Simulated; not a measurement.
Space group I-4 (No. 82). a = 4.493 Å, b = 4.493 Å, c = 6.915 Å, α = 90.00°, β = 90.00°, γ = 90.00°
| atom | site | symmetry | x | y | z |
| --- | --- | --- | --- | --- | --- |
| Be | 2c | -4.. | 0.0000 | 0.5000 | 0.2500 |
| S | 2a | -4.. | 0.0000 | 0.0000 | 0.0000 |
| O | 8g | 1 | 0.8628 | 0.2335 | 0.1200 |

Equation of state of this BeSO4 structure (not necessarily the ground state), with shape and atoms relaxed at each volume where symmetry leaves them free. Theory: DFT r2SCAN, scalar-relativistic, plane waves, PAW.

Plane waves to 500 eV, a k mesh through Γ of 8×8×8 on the computed 6-atom cell and Gaussian smearing (0.02 eV); no spin polarisation.

```tsv
V (Å³/atom)	E − E(largest V) (meV/atom)	P (GPa)	gap on mesh (eV)
10.934	0.79	2.30	8.06
11.283	-2.85	1.06	7.97
11.632	-3.99	-0.02	7.89
11.981	-2.94	-0.95	7.81
12.330	0.00	-1.76	7.72
```

Task: Fit a third-order Birch–Murnaghan equation to E(V).

Result: V0 = 11.63 Å³/atom, B0 = 33 GPa, B0' = 3.6.

Cost: 5 runs of about 14 core-minutes in all, on Arm Neoverse V2 (shared hosts).